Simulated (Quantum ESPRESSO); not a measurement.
# SiC (Moissanite 3C) (F-43m) in Quantum ESPRESSO: further runs

The runs below take SiC (Moissanite 3C) through phonons, with vdW-DF-cx, LDA.

Program: Quantum ESPRESSO 7.5. These are calculated values, not measurements. Logs are shortened: lines on timing, memory, paths and dates and some standing lists are left out, and cuts for length are marked.

**Experimental background.**

From “Infrared properties of SiC particles”, 1999, arxiv:astro-ph/9903031, for a bulk crystal of SiC: high-frequency dielectric constant 6.49.

The runs below are set against these values where they give the same quantity.

### Step 1. The structure

The structure is cubic, space group F-43m (No. 216). Conventional cell: a = 4.358 Å, b = 4.358 Å, c = 4.358 Å, α = 90.00°, β = 90.00°, γ = 90.00°. Around Si (site symmetry -43m) lie 4 C at 1.89 Å. C (site symmetry -43m) is surrounded by 4 Si at 1.89 Å.

### Step 2. Phonons, vdW-DF-cx

File pw.in:

```
&CONTROL
  calculation = 'scf'
  prefix = 'pwscf'
  outdir = './tmp'
  pseudo_dir = './pseudo'
  tprnfor = .true.
  tstress = .true.
  disk_io = 'low'
/
&SYSTEM
  ibrav = 0
  nat = 2
  ntyp = 2
  ecutwfc = 45
  ecutrho = 360
  nbnd = 9
  input_dft = 'vdw-df-cx'
  occupations = 'smearing'
  smearing = 'fd'
  degauss = 0.00367493
/
&ELECTRONS
  conv_thr = 4d-10
  electron_maxstep = 120
  mixing_beta = 0.5
/
ATOMIC_SPECIES
Si    28.0850 si_pbe_v1.uspp.F.UPF
C     12.0110 c_pbe_v1.2.uspp.F.UPF
CELL_PARAMETERS angstrom
   0.0000000000    2.1790000000    2.1790000000
   2.1790000000    0.0000000000    2.1790000000
   2.1790000000    2.1790000000    0.0000000000
ATOMIC_POSITIONS crystal
Si     0.0000000000    0.0000000000    0.0000000000
C      0.7500000000    0.7500000000    0.7500000000
K_POINTS automatic
6 6 6 1 1 1
```

File relax.in:

```
&CONTROL
  calculation = 'vc-relax'
  prefix = 'pwscf'
  outdir = './tmp'
  pseudo_dir = './pseudo'
  tprnfor = .true.
  tstress = .true.
  disk_io = 'low'
  nstep = 40
  forc_conv_thr = 0.0001
  etot_conv_thr = 1d-06
/
&SYSTEM
  ibrav = 0
  nat = 2
  ntyp = 2
  ecutwfc = 45
  ecutrho = 360
  nbnd = 9
  input_dft = 'vdw-df-cx'
  occupations = 'smearing'
  smearing = 'fd'
  degauss = 0.00367493
/
&ELECTRONS
  conv_thr = 4d-10
  electron_maxstep = 120
  mixing_beta = 0.5
/
&IONS
  ion_dynamics = 'bfgs'
/
&CELL
  cell_dynamics = 'bfgs'
  press = 0
  press_conv_thr = 0.2
/
ATOMIC_SPECIES
Si    28.0850 si_pbe_v1.uspp.F.UPF
C     12.0110 c_pbe_v1.2.uspp.F.UPF
CELL_PARAMETERS angstrom
   0.0000000000    2.1790000000    2.1790000000
   2.1790000000    0.0000000000    2.1790000000
   2.1790000000    2.1790000000    0.0000000000
ATOMIC_POSITIONS crystal
Si     0.0000000000    0.0000000000    0.0000000000
C      0.7500000000    0.7500000000    0.7500000000
K_POINTS automatic
6 6 6 1 1 1
```

File scf2.in:

```
&CONTROL
  calculation = 'scf'
  prefix = 'pwscf'
  outdir = './tmp'
  pseudo_dir = './pseudo'
  tprnfor = .true.
  tstress = .true.
  disk_io = 'low'
/
&SYSTEM
  ibrav = 0
  nat = 2
  ntyp = 2
  ecutwfc = 45
  ecutrho = 360
  nbnd = 9
  input_dft = 'vdw-df-cx'
  occupations = 'fixed'
/
&ELECTRONS
  conv_thr = 1d-13
  electron_maxstep = 120
  mixing_beta = 0.5
  startingpot = 'file'
  startingwfc = 'file'
/
ATOMIC_SPECIES
Si    28.0850 si_pbe_v1.uspp.F.UPF
C     12.0110 c_pbe_v1.2.uspp.F.UPF
CELL_PARAMETERS angstrom
   0.0000000000    2.1832431647    2.1832431647
   2.1832431647    0.0000000000    2.1832431647
   2.1832431647    2.1832431647    0.0000000000
ATOMIC_POSITIONS crystal
Si     0.0000000000    0.0000000000    0.0000000000
C      0.7500000000    0.7500000000    0.7500000000
K_POINTS automatic
6 6 6 1 1 1
```

File ph.in:

```
phonons of SiC
&INPUTPH
  prefix = 'pwscf'
  outdir = './tmp'
  tr2_ph = 1d-18
  fildyn = 'dyn'
  niter_ph = 90
  alpha_mix(1) = 0.7
  epsil = .true.
/
0.0000000000 0.0000000000 0.0000000000
```

File dynmat.in:

```
&INPUT
  fildyn = 'dyn'
  asr = 'crystal'
  lperm = .true.
  filout = 'dynmat.disp'
  fileig = 'dynmat.eig'
/
```

File dynmat_lo.in:

```
&INPUT
  fildyn = 'dyn'
  asr = 'crystal'
  filout = 'dynmat_lo.disp'
  fileig = 'dynmat_lo.eig'
  q(1) = 0
  q(2) = 0
  q(3) = 1
/
```

Potentials or basis: GBRV 1.5 PBE.

Run with:

```sh
$ OMP_NUM_THREADS=1 pw.x -in pw.in > pw.out
$ OMP_NUM_THREADS=1 pw.x -in relax.in > relax.out
$ OMP_NUM_THREADS=1 pw.x -in scf2.in > scf2.out
$ OMP_NUM_THREADS=1 ph.x -in ph.in > ph.out
$ OMP_NUM_THREADS=1 dynmat.x -in dynmat.in > dynmat.out
$ OMP_NUM_THREADS=1 dynmat.x -in dynmat_lo.in > dynmat_lo.out
```

pw.out:

```text
This program is part of the open-source Quantum ESPRESSO suite
     for quantum simulation of materials; please cite
         "P. Giannozzi et al., J. Phys.:Condens. Matter 21 395502 (2009);
         "P. Giannozzi et al., J. Phys.:Condens. Matter 29 465901 (2017);
         "P. Giannozzi et al., J. Chem. Phys. 152 154105 (2020);
     in publications or presentations arising from this work. More details at

     IMPORTANT: XC functional enforced from input :
     Exchange-correlation= VDW-DF-CX
                           (   1   4  27   0   1   0   0)
     Any further DFT definition will be discarded
     Please, verify this is what you really want

     Message from routine setup:
     using ibrav=0 with symmetry is DISCOURAGED, use correct ibrav instead

     G-vector sticks info
     --------------------
     sticks:   dense  smooth     PW     G-vecs:    dense   smooth      PW
     Sum         847     421    139                16145     5769    1067

     Using Slab Decomposition

     bravais-lattice index     =            0
     lattice parameter (alat)  =       5.8233  a.u.
     unit-cell volume          =     139.6363 (a.u.)^3
     number of atoms/cell      =            2
     number of atomic types    =            2
     number of electrons       =         8.00
     number of Kohn-Sham states=            9
     kinetic-energy cutoff     =      45.0000  Ry
     charge density cutoff     =     360.0000  Ry
     scf convergence threshold =      4.0E-10
     mixing beta               =       0.5000
     number of iterations used =            8  plain     mixing
     Exchange-correlation= VDW-DF-CX
                           (   1   4  27   0   1   0   0)

     celldm(1)=   5.823326  celldm(2)=   0.000000  celldm(3)=   0.000000
     celldm(4)=   0.000000  celldm(5)=   0.000000  celldm(6)=   0.000000

     crystal axes: (cart. coord. in units of alat)
               a(1) = (   0.000000   0.707107   0.707107 )
               a(2) = (   0.707107   0.000000   0.707107 )
               a(3) = (   0.707107   0.707107   0.000000 )

     reciprocal axes: (cart. coord. in units 2 pi/alat)
               b(1) = ( -0.707107  0.707107  0.707107 )
               b(2) = (  0.707107 -0.707107  0.707107 )
               b(3) = (  0.707107  0.707107 -0.707107 )

     PseudoPot. # 1 for Si read from file:
     si_pbe_v1.uspp.F.UPF
     Pseudo is Ultrasoft + core correction, Zval =  4.0
     Generated by new atomic code, or converted to UPF format
     Using radial grid of  899 points,  6 beta functions with:
                l(1) =   0
                l(2) =   0
                l(3) =   1
                l(4) =   1
                l(5) =   2
                l(6) =   2
     Q(r) pseudized with  8 coefficients,  rinner =    0.900   0.900   0.900
                                                       0.900   0.900

     PseudoPot. # 2 for C  read from file:
     c_pbe_v1.2.uspp.F.UPF
     Pseudo is Ultrasoft + core correction, Zval =  4.0
     Generated by new atomic code, or converted to UPF format
     Using radial grid of  721 points,  4 beta functions with:
                l(1) =   0
                l(2) =   0
                l(3) =   1
                l(4) =   1
     Q(r) pseudized with  8 coefficients,  rinner =    1.100   1.100   1.100

     atomic species   valence    mass     pseudopotential
     Si                4.00    28.08500     Si( 1.00)
     C                 4.00    12.01100     C ( 1.00)

     24 Sym. Ops. (no inversion) found

   Cartesian axes

     site n.     atom                  positions (alat units)
         1        Si     tau(   1) = (   0.0000000   0.0000000   0.0000000  )
         2        C      tau(   2) = (   1.0606602   1.0606602   1.0606602  )

     number of k points=    28  Fermi-Dirac smearing, width (Ry)=  0.0037
                       cart. coord. in units 2pi/alat
        k(    1) = (   0.0589256   0.0589256   0.0589256), wk =   0.0185185
        k(    2) = (   0.1767767   0.1767767  -0.0589256), wk =   0.0555556
        k(    3) = (   0.2946278   0.2946278  -0.1767767), wk =   0.0555556
        k(    4) = (  -0.2946278  -0.2946278   0.4124790), wk =   0.0555556
        k(    5) = (  -0.1767767  -0.1767767   0.2946278), wk =   0.0555556
        k(    6) = (  -0.0589256  -0.0589256   0.1767767), wk =   0.0555556
[... 20 lines left out ...]
        k(   27) = (   0.2946278   0.2946278   0.2946278), wk =   0.0185185
        k(   28) = (  -0.2946278  -0.2946278   0.8838835), wk =   0.0555556

     Dense  grid:    16145 G-vectors     FFT dimensions: (  36,  36,  36)

     Smooth grid:     5769 G-vectors     FFT dimensions: (  25,  25,  25)

     Initial potential from superposition of free atoms

     starting charge       7.9993, renormalised to       8.0000

     %%%%%%%%%%%%%%%%%%%%%%%%%%%%%%%%%%%%%%%%%%%%%%%%%%%%%%%%%%%%%%%%%%%%%%%%
     %                                                                      %
     % You are using vdW-DF, which was implemented by the Thonhauser group. %
     % Please cite the following two papers that made this development      %
     % possible and the two reviews that describe the various versions:     %
     %                                                                      %
     %   T. Thonhauser et al., PRL 115, 136402 (2015).                      %
     %   T. Thonhauser et al., PRB 76, 125112 (2007).                       %
     %   K. Berland et al., Rep. Prog. Phys. 78, 066501 (2015).             %
     %   D.C. Langreth et al., J. Phys.: Condens. Matter 21, 084203 (2009). %
     %                                                                      %
     % If you are calculating stress with vdW-DF, please also cite:         %
     %                                                                      %
     %   R. Sabatini et al., J. Phys.: Condens. Matter 24, 424209 (2012).   %
     %                                                                      %
     %%%%%%%%%%%%%%%%%%%%%%%%%%%%%%%%%%%%%%%%%%%%%%%%%%%%%%%%%%%%%%%%%%%%%%%%

     %%%%%%%%%%%%%%%%%%%%%%%%%%%%%%%%%%%%%%%%%%%%%%%%%%%%%%%%%%%%%%%%%%%%%%%%
     %                                                                      %
     %  vdW-DF NEWS:                                                        %
     %                                                                      %
     %  * vdW-DF3 is now available. DOI: 10.1021/acs.jctc.0c00471           %
     %    use with input_dft = 'vdW-DF3-opt1' or 'vdW-DF3-opt2'             %
     %                                                                      %
     %  * Unscreened and range-separated hybrid vdW-DF-cx functionals       %
     %    DOI: 10.1063/1.4986522 and 10.1088/1361-648X/ac2ad2               %
     %    use with input_dft = 'vdW-DF-cx0'    and 'vdW-DF-ahcx'            %
     %  * Unscreened and range-separated hybrid vdW-DF2-b86r functionals    %
     %    DOI: 10.1063/1.4986522 and DOI: 10.1103/PhysRevX.12.041003        %
     %    use with input_dft = 'vdW-DF2-br0' and 'vdW-DF2-ahbr'             %
     %                                                                      %
     %%%%%%%%%%%%%%%%%%%%%%%%%%%%%%%%%%%%%%%%%%%%%%%%%%%%%%%%%%%%%%%%%%%%%%%%

     Starting wfcs are    8 randomized atomic wfcs +    1 random wfcs

     Self-consistent Calculation

     iteration #  1     ecut=    45.00 Ry     beta= 0.50
     Davidson diagonalization with overlap
     ethr =  1.00E-02,  avg # of iterations =  5.0

     total energy              =     -21.01825460 Ry
     estimated scf accuracy    <       0.43411531 Ry

     iteration #  2     ecut=    45.00 Ry     beta= 0.50
     Davidson diagonalization with overlap
     ethr =  5.43E-03,  avg # of iterations =  1.7
[... 36 lines left out ...]
     total energy              =     -21.12469666 Ry
     estimated scf accuracy    <       0.00000002 Ry

     iteration #  8     ecut=    45.00 Ry     beta= 0.50
     Davidson diagonalization with overlap
     ethr =  3.05E-10,  avg # of iterations =  1.6

     End of self-consistent calculation

          k = 0.0589 0.0589 0.0589 (   718 PWs)   bands (ev):

    -5.8430   8.7022   9.3348   9.3348  15.8869  16.8752  16.8996  16.8996
    23.1635

          k = 0.1768 0.1768-0.0589 (   710 PWs)   bands (ev):

    -5.1285   6.4032   8.1965   9.2186  16.0470  17.1300  17.1878  18.2832
    21.2578

          k = 0.2946 0.2946-0.1768 (   718 PWs)   bands (ev):

    -3.4757   2.7518   7.7091   8.6119  15.3986  16.7316  17.0459  19.6551
    23.0672

          k =-0.2946-0.2946 0.4125 (   719 PWs)   bands (ev):

    -2.3707   1.0804   7.8352   8.1688  15.0570  16.3105  17.0779  19.9940
    24.6707

          k =-0.1768-0.1768 0.2946 (   718 PWs)   bands (ev):
[... 6 lines left out ...]
    -5.4829   7.6074   8.7498   9.0008  15.7916  16.6475  17.7342  17.8171
    21.0952

          k = 0.2946 0.0589 0.0589 (   704 PWs)   bands (ev):

    -4.7735   6.3396   7.9373   8.0563  14.5126  16.6404  18.6146  19.0233
    20.8304

          k = 0.4125 0.1768-0.0589 (   710 PWs)   bands (ev):

    -3.4295   4.1191   6.3963   7.5271  14.0489  16.7558  18.4158  20.0781
    22.4556

          k =-0.1768-0.4125 0.5303 (   714 PWs)   bands (ev):

    -1.7896   1.6864   5.6669   7.1876  14.2455  17.1381  19.4071  20.2698
    22.9440

          k =-0.0589-0.2946 0.4125 (   708 PWs)   bands (ev):

    -2.8369   3.1603   5.5021   7.8608  15.0491  17.0283  18.7988  19.5286
    22.3691

          k = 0.0589-0.1768 0.2946 (   711 PWs)   bands (ev):

    -4.4327   5.1966   7.3017   8.6522  15.4131  17.1364  17.9806  18.4477
    21.3069

          k = 0.5303 0.0589 0.0589 (   709 PWs)   bands (ev):

    -2.4591   3.4336   6.1677   6.6295  11.8470  14.6297  21.6820  21.8950
    23.3952

          k =-0.0589-0.5303 0.6482 (   715 PWs)   bands (ev):

    -1.0623   2.1583   4.8325   6.0394  12.4562  15.7132  21.0491  22.7759
    23.2076

          k = 0.0589-0.4125 0.5303 (   712 PWs)   bands (ev):

    -1.3217   2.1887   4.2048   6.8245  13.7967  18.0681  19.8529  20.8163
    22.2555

          k = 0.1768-0.2946 0.4125 (   714 PWs)   bands (ev):

    -2.6301   1.9340   6.9044   7.9690  15.0557  16.3792  18.1010  20.0101
    23.3157

          k =-0.6482 0.0589 0.0589 (   712 PWs)   bands (ev):

    -1.1882   1.9897   5.7508   6.3402  11.2308  14.2070  22.9439  22.9596
    23.8957

          k =-0.5303 0.1768-0.0589 (   714 PWs)   bands (ev):

    -2.2051   3.1142   5.4954   6.5065  12.9903  16.0700  19.7073  21.7339
    23.3033

          k =-0.4125 0.0589 0.0589 (   712 PWs)   bands (ev):

    -3.7426   4.9702   6.9891   7.1831  13.0289  15.4900  20.0914  20.4714
    22.1559

          k = 0.1768 0.1768 0.1768 (   715 PWs)   bands (ev):

    -4.7815   5.1315   8.8229   8.8229  15.4007  17.3203  17.3203  18.7566
    22.5171

          k = 0.2946 0.2946 0.0589 (   718 PWs)   bands (ev):
[... 21 lines left out ...]
    -1.7669   2.5679   4.8105   6.5006  14.4791  17.4239  18.5383  21.2631
    22.6654

          k =-0.0589-0.2946 0.6482 (   713 PWs)   bands (ev):

    -0.9210   2.3399   4.2784   5.4843  14.1745  17.7807  19.0527  20.8041
    23.2000

          k =-0.7660 0.1768 0.1768 (   713 PWs)   bands (ev):

    -1.0938   2.1487   4.1026   6.8612  12.5747  17.1969  21.0344  21.3697
    22.8166

          k = 0.2946 0.2946 0.2946 (   721 PWs)   bands (ev):

    -2.9468   1.6402   8.4297   8.4297  14.9084  16.7511  16.7511  19.4438
    25.2133

          k =-0.2946-0.2946 0.8839 (   710 PWs)   bands (ev):

    -2.0764   1.4024   6.3360   7.9149  14.5474  17.1365  17.9480  20.5818
    24.0734

     the Fermi energy is    10.2799 ev

!    total energy              =     -21.12469666 Ry
     estimated scf accuracy    <          2.2E-10 Ry
     smearing contrib. (-TS)   =      -0.00000000 Ry
     internal energy E=F+TS    =     -21.12469666 Ry

     The total energy is F=E-TS. E is the sum of the following terms:
     one-electron contribution =       5.60791470 Ry
     hartree contribution      =       2.32235476 Ry
     xc contribution           =      -8.12374435 Ry
     ewald contribution        =     -20.93122177 Ry

     convergence has been achieved in   8 iterations

     Forces acting on atoms (cartesian axes, Ry/au):

     atom    1 type  1   force =     0.00000000    0.00000000   -0.00000000
     atom    2 type  2   force =    -0.00000000   -0.00000000    0.00000000

     Total force =     0.000000     Total SCF correction =     0.000000

     Computing stress (Cartesian axis) and pressure

          total   stress  (Ry/bohr**3)                   (kbar)     P=       12.88
   0.00008755   0.00000000  -0.00000000           12.88        0.00       -0.00
   0.00000000   0.00008755  -0.00000000            0.00       12.88       -0.00
  -0.00000000  -0.00000000   0.00008755           -0.00       -0.00       12.88

=------------------------------------------------------------------------------=
   JOB DONE.
=------------------------------------------------------------------------------=
```

Wall time 4.8 min (1 thread of Arm Neoverse V2, shared host); peak memory 0.13 GiB.

Results:

```yaml
Free_energy: -287.4167 eV
Relaxed_volume: 10.41 Å³/atom
Relaxed_cell: a = 3.088 Å, b = 3.088 Å, c = 3.088 Å, α = 60.00°, β = 60.00°, γ = 60.00°
Space_group_after_relaxing_to_0.05_Å: F-43m (No. 216)
Pressure_after_relaxing: 0.0 GPa
Electronic_dielectric_tensor_diagonal: 7.02
Born_charges_mean_of_the_diagonal: Si +2.71; C -2.71 e
Highest_phonon_frequency_at_Γ_LO-TO_splitting_left_out: 785 cm⁻¹
Static_dielectric_tensor_diagonal: 10.37
```

Step by step:
```tsv
step	energy change (eV)	largest force (eV/Å)	pressure (GPa)	volume (Å³)
1	0.0000	0.0000	1.29	20.69
2	-0.0005	0.0000	-0.16	20.83
3	-0.0005	0.0000	0.00	20.81
```

Final structure:
```
Si C
1.0
     0.00000    2.18324    2.18324
     2.18324    0.00000    2.18324
     2.18324    2.18324    0.00000
Si C
1 1
Direct
  0.00000 0.00000 0.00000
  0.75000 0.75000 0.75000
```

Phonon frequencies in cm⁻¹ (negative: imaginary):
```csv
q point,frequencies
"(0.000, 0.000, 0.000)",19 19 19 785 785 785
```

Electronic dielectric tensor:
```
7.02 0.00 0.00
0.00 7.02 0.00
0.00 0.00 7.02
```

Born effective charge tensors (e):
atom 1, Si
```
2.71 0.00 0.00
0.00 2.71 0.00
0.00 0.00 2.71
```
atom 2, C
```
-2.71  0.00  0.00
 0.00 -2.71  0.00
 0.00  0.00 -2.71
```

Optical modes at Γ, degenerate ones joined, polar ones without the macroscopic field:
```
cm⁻¹  components  symmetry     active in  IR intensity, summed ((D/Å)²/amu)
 785           3        T2  IR and Raman                              60.44
```

Zone-centre frequencies without and with the macroscopic field along z (cm⁻¹):
|  | optical modes in rising order |
| --- | --- |
| without | 785 785 785 |
| with the field | 785 785 954 |

Static dielectric tensor, electrons and zone-centre modes:
```
10.37  0.00  0.00
 0.00 10.37  0.00
 0.00  0.00 10.37
```

Caveat: the potentials were made for another functional, which shifts forces and pressure.

(Part 1 of 3 ends here.)
